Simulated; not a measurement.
# CeO2 (Fm-3m): a series of runs

One crystal, CeO2, is run at these levels: r2SCAN+U, exchange-only PBE, PBE; tasks: relaxation of cell and atoms, band structure.

Program: an electronic-structure code. These are calculated values, not measurements. Logs are shortened: lines on timing, memory, paths and dates and some standing lists are left out, and cuts for length are marked.

## 1. The crystal as given

The structure is cubic, space group Fm-3m (No. 225). Conventional cell: a = 5.407 Å, b = 5.407 Å, c = 5.407 Å, α = 90.00°, β = 90.00°, γ = 90.00°. Around Ce (site symmetry m-3m) lie 8 O at 2.34 Å. O (site symmetry -43m) has 4 Ce at 2.34 Å as nearest neighbours.

## 2. Relaxation of cell and atoms, r2SCAN+U, collinear spin, ferromagnetic start

The input, input.yaml:

```yaml
crystal:
  lattice:
    - [0.0, 2.70365, 2.70365]
    - [2.70365, 0.0, 2.70365]
    - [2.70365, 2.70365, 0.0]
  atoms:
    - { symbol: Ce, position: [0.0, 0.0, 0.0], spin: 1.0 }
    - { symbol: O, position: [0.75, 0.75, 0.75] }
    - { symbol: O, position: [0.25, 0.25, 0.25] }
hamiltonian:
  xc: r2scan
  pseudopotentials: { kind: paw }
  hubbard: { sites: [{ species: Ce, l: f, u_eff: 7.0 }] }
magnetization:
  spin_polarized: true
kpoints:
  mp_grid: { grid: [9, 9, 9] }
scf:
  occupations: { method: fermi_dirac, width: 0.05 }
output:
  forces: true
  stress: true
  write_density: true
  write_potential: true
  elf: true
  volumetric_format: npy
relax:
  f_tol: 0.01
  max_steps: 40
  cell: { stress_tol: 0.05 }
```

Potentials or basis: built-in PAW.

Command:

```console
$ dft run input.yaml --threads 2 --pin off --max-ram 5120MiB --backend cpu --events-out ev --progress --plain --runs-dir out
```

Output:

```text
Warning: RAYON_NUM_THREADS=2 ignored (pool sized by the plan → 2); use --threads N
Ce: projections on atomic orbitals take those of the free atom [Kr 4d10] 4f1 5s2 5p6 5d1 6s2, of charge +0.00 (hamiltonian.pseudopotentials.projection_atoms); the dataset's partial waves leave at most 1.4e-5 of an orbital's norm unspanned inside its sphere
O: projections on atomic orbitals take those of the free atom [He] 2s2 2p4, of charge +0.00 (hamiltonian.pseudopotentials.projection_atoms); the dataset's partial waves leave at most 1.9e-8 of an orbital's norm unspanned inside its sphere
band count auto-derived: 22, from the close of a first SCF at 17 (N_el = 24.0; filled up to band 12; 17 by the electrons, moments and atoms)
Engine: dft, x86_64-unknown-linux-gnu
Pseudopotentials: kind: paw
Pseudopotential: Ce, paw, valence charge 12, recommended cutoff 500 eV (meta_gga), Ce.paw
Pseudopotential: O, paw, valence charge 6, recommended cutoff 500 eV (meta_gga), O.paw
Functional definition: r2SCAN
  parameter k0 = 0.174
  parameter k1 = 0.065
  parameter a1 = 4.9479
  exchange = r2scan_x(k0 = k0, k1 = k1, a1 = a1)
  correlation = r2scan_c
Crystal: 3 atoms, lattice volume = 39.526 Å³
Basis set: ecut = 500 eV, 965 PW (Γ), exchange–correlation on 120×120×120 points (64 copies of the dense FFT grid, shifted against one another)
Bands: 17, of which v1, the nominal top of the filled ones, is band 12 counted from 1 (11 counted from 0)
Symmetry: 48 space group operations
Space group: Fm-3m (ITA 225), of the structure as read, at distance tolerance 3.4e-5 Å
Magnetic group: BNS 225.116 (UNI 1618), of the structure as read, at distance tolerance 3.4e-5 Å
k-points: 35 of 729
Non-local potential: Ce, projectors of the file, l = 0: 3, l = 1: 2, l = 2: 2, l = 3: 3
Non-local potential: O, projectors of the file, l = 0: 2, l = 1: 2, l = 2: 1
PAW form: soft (Blöchl's): semilocal exchange-correlation on the pseudo side does not see the compensation charge
PAW frozen core: Ce, regenerated for the run's functional (the file was generated under x = pbe(κ = 0.804, μ = 0.2195149727645171), c = pbe(β = 0.06672455060314922))
PAW frozen core: O, regenerated for the run's functional (the file was generated under x = pbe(κ = 0.804, μ = 0.2195149727645171), c = pbe(β = 0.06672455060314922))
PAW one-centre angular grid: Ce, 2702 points (default); XC on 160 Gauss nodes
PAW one-centre angular grid: O, 302 points (default); XC on 160 Gauss nodes
Initial density: superposition of atomic densities (chi_scale 0.1, normalization cell, long waves kept (reshape's long-wave potential 0.00 eV rms))
Starting moments: Σ|m| = 1 μB on 1 of 3 sites
Initial wavefunctions: pseudopotential atomic-orbital guess
Functional: x = r2scan, c = r2scan; τ floored in thin density (d = 2e-4 eV/Å³)
SCF iter   1: F=—  HF=-7734.574861 eV  |F-HF|=—  |Δ(HF+E_count)|=         —  Δρ=1.18e-1 (↑1.18e-1 ↓1.16e-1)  dr2=1.30e1  dr2_τ=1.79e-1  dr2_m=2.17e-1  M=0.000 μB ∫|m|=0.110 μB  β_m=0.30  ethr=3.10e-3  ⟨swp⟩=4.6  Hψ=5430  notcnv=0
preconditioner: auto → none  [insulator: Δε(μ)=6.243 eV  Ē_g=17.179 eV  σ=0.050 eV  W_gap=1.00  n_scr=14 (ndim 8)  ℏωp=27.7 eV  f_vac=0.002  D(μ)=0.00/eV (n_scr^D=0)  ε∞_Penn≈3.6]
SCF iter   2: F=—  HF=-7730.813293 eV  |F-HF|=—  |Δ(HF+E_count)|=    3.76e0  Δρ=7.22e-2 (↑6.70e-2 ↓7.22e-2)  dr2=2.30e0  dr2_τ=1.11e-1  dr2_m=1.03e-1  M=0.000 μB ∫|m|=0.165 μB  β_m=0.30  ethr=3.10e-3  ⟨swp⟩=5.5  Hψ=3916  notcnv=0  defer=51  κ⁻¹=1.0e0(r=1)
SCF iter   3: F=—  HF=-7730.388072 eV  |F-HF|=—  |Δ(HF+E_count)|=   4.25e-1  Δρ=4.19e-2 (↑3.42e-2 ↓4.19e-2)  dr2=5.33e-1  dr2_τ=4.67e-2  dr2_m=4.98e-2  M=0.000 μB ∫|m|=0.184 μB  β_m=0.30  ethr=3.10e-3  ⟨swp⟩=5.1  Hψ=3633  notcnv=0  defer=58  κ⁻¹=6.4e-2(r=2)
[... 7 lines left out ...]
spin-set hold released at iteration 9 (site moments contracting): the magnetisation degrees of freedom join the quasi-Newton model from the next iteration; the mixer history was flushed
[... 182 lines left out ...]
[... 3 lines left out ...]
SCF 1, on 17 bands, converged in 17 iterations: F = -7730.435067 eV; the run's SCF on all bands comes behind
[... 9 lines left out ...]
iter 5 did not close the SCF: its close was put off for a magnetic moment that had not settled (scf_convergence_deferred on its scf_iter line)
SCF iter   5: F=-7730.435067 eV  HF=-7730.435067 eV  |F-HF|=3.55e-11  |Δ(HF+E_count)|=  2.58e-10  Δρ=4.25e-7 (↑2.77e-7 ↓4.25e-7)  dr2=3.75e-11  dr2_τ=2.40e-12  dr2_m=2.64e-11  M=0.000 μB ∫|m|=0.000 μB  β_m=0.30  ethr=1.00e-12  ⟨swp⟩=1.6  Hψ=4056  notcnv=0  κ⁻¹=7.8e-3(r=4)
SCF iter   6: F=-7730.435067 eV  HF=-7730.435067 eV  |F-HF|=9.09e-13  |Δ(HF+E_count)|=  6.73e-11  Δρ=9.96e-8 (↑6.68e-8 ↓9.96e-8)  dr2=3.93e-13  dr2_τ=1.29e-13  dr2_m=2.48e-12  M=0.000 μB ∫|m|=0.000 μB  ethr=1.00e-12  ⟨swp⟩=1.5  Hψ=3830  notcnv=0
SCF 2 converged in 6 iterations: F = -7730.435067 eV  dr2 = 3.93e-13
SCF converged after 7 iterations
Stability not checked: this state was not tested for a lower state beside it, because the mixer in use, unlike msr1, does not test its closes by its own steps (another_mixer; see scf.mixing.algorithm and scf.lower_state_search)
Magnetization: 0.0000 μB (12.0000 up, 12.0000 down)
Absolute magnetization: 0.0000 μB (∫|ρ↑−ρ↓|, with the PAW one-centre terms)
Spin contamination: 0.0000 ħ² per cell (⟨S²⟩ above its minimum at these occupations)
Per-site moments (μB) at R_I (Å): [(3.1968978977569785e-7, 0.9738352432043423), (-2.47863691682872e-7, 0.9738352432043423), (-2.478636917312204e-7, 0.9738352432043423)]
Free energy (F): -7730.435067 eV
Harris-Foulkes:  -7730.435067 eV  (|F-HF|=1.00e-10)
Internal energy: -7730.435067 eV  (E = F + TS)
E sigma→0 (E₀):  -7730.435067 eV
Fermi energy:    12.412599 eV
--- Per-component energies (eV) ---
  E_band       = 4.039658
  E_kinetic    = 753.294215
  E_local      = -926.692181  (includes V_loc(G=0)·N_el)
  E_nonlocal   = 6.530911
  E_hartree    = 331.545518
  E_xc         = -381.453502
  E_vxc        = -510.132860  (∫ρ·V_xc dr)
  E_hubbard    = 1.838253  (on-site DFT+U / exact-exchange correction)
  E_vhub       = 1.713833  (the Hubbard potential's part of the band-sum identity)
  E_paw        = -5799.112092  (= ΣΔE_a)
  E_vpaw       = -13.103789  (= ΣTr[D̂ρ^β])
  E_aug_tail   = 0.002179  (compensation charges beyond the density's cutoff)
  E_vtau       = 29.336255  (kinetic-family band-sum trace: ∫τ·v_τ [+ j·A + Jᵃ·Aᵃ] dr)
  E_ewald      = -1716.406862
  E_core_change = 0.018495  (= ΣΔE_core)
  E_smearing   = -0.000000  (= −TS)
  E_closure    = 0.000000  (closes the sum)
  Σ components = -7730.435067   (vs F -7730.435067, Δ=0.00e0)
--- Forces (eV/Å), atoms counted from 1 ---
  atom   1  Ce    -0.00000000     0.00000000    -0.00000000
  atom   2  O      0.00000000     0.00000000     0.00000000
  atom   3  O     -0.00000000    -0.00000000    -0.00000000
  max |Σ_I F_I| component: 1.39e-17 eV/Å
--- Stress (GPa, compression-positive) ---
       -0.005648      -0.000000      -0.000000
       -0.000000      -0.005648      -0.000000
       -0.000000      -0.000000      -0.005648
  P = ⅓ Tr σ = -0.0056 GPa (-0.056 kbar)
--- Band table (eV; the first three rows and the last of 70) ---
  k-point 0 ↑: bands = ["-24.1199", "-6.3566", "-5.7508", "-5.7508", "-5.7508", "-5.2817", "6.9403", "6.9403", "6.9403", "10.6575", "10.6575", "10.6575", "13.8424", "14.4201", "14.4201", "14.4201", "14.5833", "14.5833", "14.5833", "16.6453", "16.6453", "18.0255"]
  k-point 1 ↑: bands = ["-24.1004", "-7.0629", "-5.7739", "-5.7739", "-5.4254", "-4.9699", "7.0594", "7.0594", "7.2595", "10.4992", "10.5676", "10.5676", "13.8564", "14.4028", "14.4028", "14.4209", "14.5126", "14.5391", "14.5391", "16.8339", "16.8339", "18.4037"]
  k-point 2 ↑: bands = ["-24.0502", "-7.8740", "-5.8313", "-5.8313", "-5.6933", "-4.0378", "7.3531", "7.3531", "8.0615", "10.1673", "10.3894", "10.3894", "13.8986", "14.3289", "14.3289", "14.3616", "14.4228", "14.5203", "14.5203", "17.1763", "17.1763", "19.0396"]
  k-point 34 ↓: bands = ["-23.8941", "-8.5220", "-8.1393", "-6.2159", "-3.7919", "-3.2812", "7.9727", "8.4672", "9.5442", "9.8912", "10.3698", "10.4649", "14.0309", "14.1635", "14.1758", "14.3418", "14.3840", "14.4335", "14.4707", "17.0887", "18.0412", "19.5615"]
--- Relaxed structure (4 steps of the walk, 4 accepted, 1 SCFs on fresh bases) ---
  F+E_penalty+E_count = -7730.43506706 eV   max|allowed force component| = 5.089e-17 eV/Å   (the final SCF, on the basis selected at the relaxed cell)
  cell:  # Å, volume = 40.5156 Å³
    - [-6.496599341941878e-34, 2.726031708171499, 2.726031708171499]
    - [2.726031708171499, -1.019074406579118e-33, 2.726031708171499]
    - [2.726031708171499, 2.726031708171499, -5.732293537007537e-35]
  atoms:
    - { symbol: Ce, position: [3.3281385950404365e-34, -2.4859397439196088e-34, -1.982289990440964e-34] }
    - { symbol: O, position: [0.75, 0.75, 0.75] }
    - { symbol: O, position: [0.25, 0.25, 0.25] }
```

Wall time 18 s (2 threads of AMD EPYC 9B45 (Zen 5), shared host); peak memory 0.61 GiB.

Results:

```yaml
Free_energy: -7730.4351 eV
Relaxed_volume: 13.51 Å³/atom
Relaxed_cell: a = 3.855 Å, b = 3.855 Å, c = 3.855 Å, α = 60.00°, β = 60.00°, γ = 60.00°
Space_group_after_relaxing_to_0.05_Å: Fm-3m (No. 225)
Energy_gained_by_relaxing: 5.3 meV/atom
Ionic_steps: 6
Pressure_after_relaxing: 0.0 GPa
Band_gap_on_the_k_mesh: 2.82 eV, indirect (least direct gap 3.00 eV)
Net_moment: 0.00 μB per cell
Absolute_moment: 0.00 μB per cell
```

Step by step:
| step | energy change (eV) | largest force (eV/Å) | volume (Å³) |
| --- | --- | --- | --- |
| 1 | 0.0000 | 0.0000 | 39.53 |
| 2 | -0.0032 | 0.0000 | 41.40 |
| 3 | -0.0153 | 0.0000 | 40.55 |
| 4 | -0.0153 | 0.0000 | 40.52 |
| 5 | -0.0159 | 0.0000 | 40.52 |
| 6 | -0.0159 | 0.0000 | 40.52 |

Final structure:
```xyz
3
Lattice="0.0000 2.7260 2.7260 2.7260 0.0000 2.7260 2.7260 2.7260 0.0000" Properties=species:S:1:pos:R:3 pbc="T T T"
Ce    0.0000    0.0000    0.0000
O     4.0890    4.0890    4.0890
O     1.3630    1.3630    1.3630
```

Eigenvalues of the final occupation matrices:
```
  site  spin  trace                         eigenvalues
site 1     1   0.28  0.02 0.02 0.02 0.04 0.04 0.04 0.11
site 1     2   0.28  0.02 0.02 0.02 0.04 0.04 0.04 0.11
```

Caveat: the magnetic or orbital state may not be the lowest; odd divisions of the mesh miss points on the zone boundary, where band edges often lie, so the gap on the mesh can be too wide; the plane-wave basis is chosen anew once the cell has moved, so the energies of steps on either side of that aren't comparable; spin-orbit coupling is left out, which moves the levels of the heavy elements; the PAW data sets come from PBE, with cores solved anew for the run's functional, which leaves a small shift of forces and pressure; the starting moments weren't kept.

## 3. Band structure, exchange-only PBE, collinear spin, ferromagnetic start

The input, input.yaml:

```yaml
crystal:
  lattice:
    - [0.0, 2.70365, 2.70365]
    - [2.70365, 0.0, 2.70365]
    - [2.70365, 2.70365, 0.0]
  atoms:
    - { symbol: Ce, position: [0.0, 0.0, 0.0], spin: 1.0 }
    - { symbol: O, position: [0.75, 0.75, 0.75] }
    - { symbol: O, position: [0.25, 0.25, 0.25] }
hamiltonian:
  xc: { exchange: pbe, correlation: none }
  pseudopotentials: { kind: paw }
magnetization:
  spin_polarized: true
kpoints:
  mp_grid: { grid: [9, 9, 9] }
  band_path:
    path:
      - [[0.0, 0.0, 0.0], [0.5, 0.0, 0.5], [0.5, 0.25, 0.75], [0.375, 0.375, 0.75], [0.0, 0.0, 0.0], [0.5, 0.5, 0.5], [0.625, 0.25, 0.625], [0.5, 0.25, 0.75], [0.5, 0.5, 0.5], [0.375, 0.375, 0.75]]
      - [[0.625, 0.25, 0.625], [0.5, 0.0, 0.5]]
    npoints: 14
scf:
  occupations: { method: fermi_dirac, width: 0.05 }
  n_extra_bands: 7
output:
  forces: true
  stress: true
  eigenvalues: true
  fatbands: false
  write_density: true
  write_potential: true
  elf: true
  volumetric_format: npy
```

Potentials or basis: built-in PAW.

Command:

```console
$ dft run input.yaml --threads 2 --pin off --max-ram 5120MiB --backend cpu --events-out ev --progress --plain --runs-dir out
```

It took 1.9 s on 2 threads of AMD EPYC 9B45 (Zen 5), shared host; peak memory 0.45 GiB.

It converged, with:

```yaml
Free_energy: -7612.9645 eV
Pressure: 25.7 GPa
Band_gap_on_the_k_mesh: 2.10 eV, indirect (least direct gap 2.16 eV)
Band_gap_along_the_path: 2.02 eV, indirect (least direct gap 2.12 eV)
Net_moment: 0.00 μB per cell
Absolute_moment: 0.00 μB per cell
```

Levels at the corners of the path, in eV from the valence-band top:
Spin up:
```tsv
point	band 8	band 9	band 10	band 11	band 12	band 13	band 14	band 15	band 16	band 17
Γ	-3.84	-3.84	-0.63	-0.63	-0.63	2.37	2.37	2.37	2.60	3.00
X	-1.19	-1.19	-0.81	-0.81	-0.63	2.09	2.16	2.16	2.33	2.68
W	-2.26	-1.06	-1.06	-0.74	-0.68	2.09	2.22	2.22	2.47	2.47
K	-1.71	-1.42	-1.28	-0.77	-0.33	2.10	2.20	2.25	2.33	2.50
Γ	-3.84	-3.84	-0.63	-0.63	-0.63	2.37	2.37	2.37	2.60	3.00
L	-2.97	-1.27	-1.20	-0.79	-0.79	2.02	2.22	2.22	2.38	2.86
U	-1.71	-1.42	-1.28	-0.77	-0.33	2.10	2.20	2.25	2.33	2.50
W	-2.26	-1.06	-1.06	-0.74	-0.68	2.09	2.22	2.22	2.47	2.47
L	-2.97	-1.27	-1.20	-0.79	-0.79	2.02	2.22	2.22	2.38	2.86
K	-1.71	-1.42	-1.28	-0.77	-0.33	2.10	2.20	2.25	2.33	2.50
U	-1.71	-1.42	-1.28	-0.77	-0.33	2.10	2.20	2.25	2.33	2.50
X	-1.19	-1.19	-0.81	-0.81	-0.63	2.09	2.16	2.16	2.33	2.68
```
Spin down:
| point | band 8 | band 9 | band 10 | band 11 | band 12 | band 13 | band 14 | band 15 | band 16 | band 17 |
| --- | --- | --- | --- | --- | --- | --- | --- | --- | --- | --- |
| Γ | -3.84 | -3.84 | -0.63 | -0.63 | -0.63 | 2.37 | 2.37 | 2.37 | 2.60 | 3.00 |
| X | -1.19 | -1.19 | -0.81 | -0.81 | -0.63 | 2.09 | 2.16 | 2.16 | 2.33 | 2.68 |
| W | -2.26 | -1.06 | -1.06 | -0.74 | -0.68 | 2.09 | 2.22 | 2.22 | 2.47 | 2.47 |
| K | -1.71 | -1.42 | -1.28 | -0.77 | -0.33 | 2.10 | 2.20 | 2.25 | 2.33 | 2.50 |
| Γ | -3.84 | -3.84 | -0.63 | -0.63 | -0.63 | 2.37 | 2.37 | 2.37 | 2.60 | 3.00 |
| L | -2.97 | -1.27 | -1.20 | -0.79 | -0.79 | 2.02 | 2.22 | 2.22 | 2.38 | 2.86 |
| U | -1.71 | -1.42 | -1.28 | -0.77 | -0.33 | 2.10 | 2.20 | 2.25 | 2.33 | 2.50 |
| W | -2.26 | -1.06 | -1.06 | -0.74 | -0.68 | 2.09 | 2.22 | 2.22 | 2.47 | 2.47 |
| L | -2.97 | -1.27 | -1.20 | -0.79 | -0.79 | 2.02 | 2.22 | 2.22 | 2.38 | 2.86 |
| K | -1.71 | -1.42 | -1.28 | -0.77 | -0.33 | 2.10 | 2.20 | 2.25 | 2.33 | 2.50 |
| U | -1.71 | -1.42 | -1.28 | -0.77 | -0.33 | 2.10 | 2.20 | 2.25 | 2.33 | 2.50 |
| X | -1.19 | -1.19 | -0.81 | -0.81 | -0.63 | 2.09 | 2.16 | 2.16 | 2.33 | 2.68 |

Caveat: the magnetic or orbital state may not be the lowest; the k mesh misses the band edges, so the gap on the mesh is wider than the one along the path; so large a pressure means that the cell lies far from this level's equilibrium, or that cutoff or potentials fall short; the pressure holds a Pulay correction of +0.7 GPa for the finite cutoff; spin-orbit coupling is left out, which moves the levels of the heavy elements; without U or exact exchange the f levels are misplaced, which can shift volumes; the PAW data sets come from PBE, with cores solved anew for the run's functional, which leaves a small shift of forces and pressure; the starting moments weren't kept. The state reached can hang on the start; a lower one may exist.

## 4. Band structure, PBE, collinear spin, ferromagnetic start

Changes to input.yaml since step 3:

```diff
@@ -10,4 +10,4 @@
 hamiltonian:
-  xc: { exchange: pbe, correlation: none }
-  pseudopotentials: { kind: paw }
+  xc: pbe
+  pseudopotentials: { kind: paw, accuracy: stringent }
 magnetization:
```

Potentials or basis: SSSP precision PAW.

Command:

```console
$ dft run input.yaml --threads 2 --pin off --max-ram 5120MiB --backend cpu --events-out ev --progress --plain --runs-dir out
```

It took 5 s on 2 threads of AMD EPYC 9B45 (Zen 5), shared host; peak memory 0.85 GiB.

Results (log left out):

| Quantity | Value |
| --- | --- |
| Free energy | -7698.5278 eV |
| Pressure | 6.7 GPa |
| Band gap on the k mesh | 2.02 eV, indirect (least direct gap 2.08 eV) |
| Band gap along the path | 1.94 eV, indirect (least direct gap 2.04 eV) |
| Net moment | 0.00 μB per cell |
| Absolute moment | 0.00 μB per cell |

Levels at the corners of the path, in eV from the valence-band top:
Spin up:
```tsv
point	band 9	band 10	band 11	band 12	band 13	band 14	band 15	band 16
Γ	-3.90	-0.63	-0.63	-0.63	2.27	2.27	2.27	2.52
X	-1.20	-0.82	-0.82	-0.64	1.98	2.08	2.08	2.25
W	-1.07	-1.07	-0.75	-0.69	2.01	2.14	2.14	2.38
K	-1.44	-1.29	-0.77	-0.33	2.03	2.12	2.15	2.25
Γ	-3.90	-0.63	-0.63	-0.63	2.27	2.27	2.27	2.52
L	-1.28	-1.23	-0.80	-0.80	1.94	2.13	2.13	2.28
U	-1.44	-1.29	-0.77	-0.33	2.03	2.12	2.15	2.25
W	-1.07	-1.07	-0.75	-0.69	2.01	2.14	2.14	2.38
L	-1.28	-1.23	-0.80	-0.80	1.94	2.13	2.13	2.28
K	-1.44	-1.29	-0.77	-0.33	2.03	2.12	2.15	2.25
U	-1.44	-1.29	-0.77	-0.33	2.03	2.12	2.15	2.25
X	-1.20	-0.82	-0.82	-0.64	1.98	2.08	2.08	2.25
```
Spin down:
```csv
point,band 10,band 11,band 12,band 13,band 14,band 15
Γ,-0.63,-0.63,-0.63,2.27,2.27,2.27
X,-0.82,-0.82,-0.64,1.98,2.08,2.08
W,-1.07,-0.75,-0.69,2.01,2.14,2.14
K,-1.29,-0.77,-0.33,2.03,2.12,2.15
Γ,-0.63,-0.63,-0.63,2.27,2.27,2.27
L,-1.23,-0.80,-0.80,1.94,2.13,2.13
U,-1.29,-0.77,-0.33,2.03,2.12,2.15
W,-1.07,-0.75,-0.69,2.01,2.14,2.14
L,-1.23,-0.80,-0.80,1.94,2.13,2.13
K,-1.29,-0.77,-0.33,2.03,2.12,2.15
U,-1.29,-0.77,-0.33,2.03,2.12,2.15
X,-0.82,-0.82,-0.64,1.98,2.08,2.08
```

Caveat: the magnetic or orbital state may not be the lowest; the k mesh misses the band edges, so the gap on the mesh is wider than the one along the path; spin-orbit coupling is left out, which moves the levels of the heavy elements; without U or exact exchange the f levels are misplaced, which can shift volumes; the starting moments weren't kept.
